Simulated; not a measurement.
Space group P4/nmm:1 (No. 129). a = 4.421 Å, b = 4.421 Å, c = 7.186 Å, α = 90.00°, β = 90.00°, γ = 90.00°
```json
{"atom": "Na", "site": "2c", "symmetry": "4mm", "x": "0.5000", "y": "0.0000", "z": "0.6336"}
{"atom": "Mg", "site": "2a", "symmetry": "-4m2", "x": "0.0000", "y": "0.0000", "z": "0.0000"}
{"atom": "As", "site": "2c", "symmetry": "4mm", "x": "0.5000", "y": "0.0000", "z": "0.2173"}
```

Equation of state of this NaMgAs structure (not necessarily the ground state), with shape and atoms relaxed at each volume where symmetry leaves them free. Computed with DFT PBE, scalar-relativistic, plane waves, PAW.

Cutoff 420 eV; k points 6×6×4 on the computed 6-atom cell (Γ-centred); Gaussian smearing, width 0.02 eV; no spin polarisation.

```csv
V (Å³/atom),E − E(largest V) (meV/atom),P (GPa),gap on mesh (eV)
20.597,23.13,5.56,1.46
21.299,2.66,3.83,1.32
22.001,-10.79,2.35,1.19
22.703,-18.24,1.09,1.07
23.405,-20.57,0.00,0.95
24.107,-18.50,-0.92,0.84
24.810,-12.67,-1.72,0.74
25.746,0.00,-2.59,0.62
```

Problem. Fit a third-order Birch–Murnaghan equation to E(V).

Solution. V0 = 23.41 Å³/atom, B0 = 33 GPa, B0' = 4.2.

Cost: 8 runs of about 5.3 core-minutes in all, on Arm Neoverse V1 (shared hosts).